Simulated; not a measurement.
## All-electron card of Zr₃Al

```
CELL_PARAMETERS angstrom
4.39170 0.00000 0.00000
0.00000 4.39170 0.00000
0.00000 0.00000 4.39170
ATOMIC_POSITIONS crystal
Zr 0.00000 0.50000 0.50000
Zr 0.50000 0.00000 0.50000
Zr 0.50000 0.50000 0.00000
Al 0.00000 0.00000 0.00000
```

Atoms are numbered in the order listed.

The cell is COD entry 1527791, as deposited and not checked against the literature; nothing was relaxed.

Spin polarisation is left out, and whether a magnetic state lies lower isn't shown here.

All numbers are computed: DFT, PBE, all-electron LAPW, scalar-relativistic; DFT, PBE, PAW with the program's default frozen-core files, scalar-relativistic.

For LAPW: a Γ-centred 8×8×8 k mesh, Fermi–Dirac smearing of 0.08 eV, basis error target 0.5 meV/atom, no spin polarisation. PAW takes a cutoff of 420 eV at this cell. The runs share mesh, smearing and spin set-up. Values come from LAPW unless marked.

```
Pressure at this cell                                                                                                  : -0.70 GPa
Band gap                                                                                                               : none: with an odd electron count and no spin polarisation the bands can't all be full, a metal in this set-up (spin order or a larger cell could open a gap)
Density of states at the Fermi level (0.2 eV bin)                                                                      : 3.35 states/eV per cell
Löwdin charges (with 0.14 e of the cell spilling out of the atomic basis, so their sizes and signs hang on that basis) : Zr1 0.24, Al4 -0.57 e
Bader charges (from the PAW run)                                                                                       : Zr1 +0.35, Al4 -1.04 e
Volume per atom                                                                                                        : 21.18 Å³
```

Time and hardware: of two timed runs behind this (inputs of 4 atoms), the shorter took 26 s of wall time and the longer 55 s, on one thread (processor not recorded). The program was a development build.
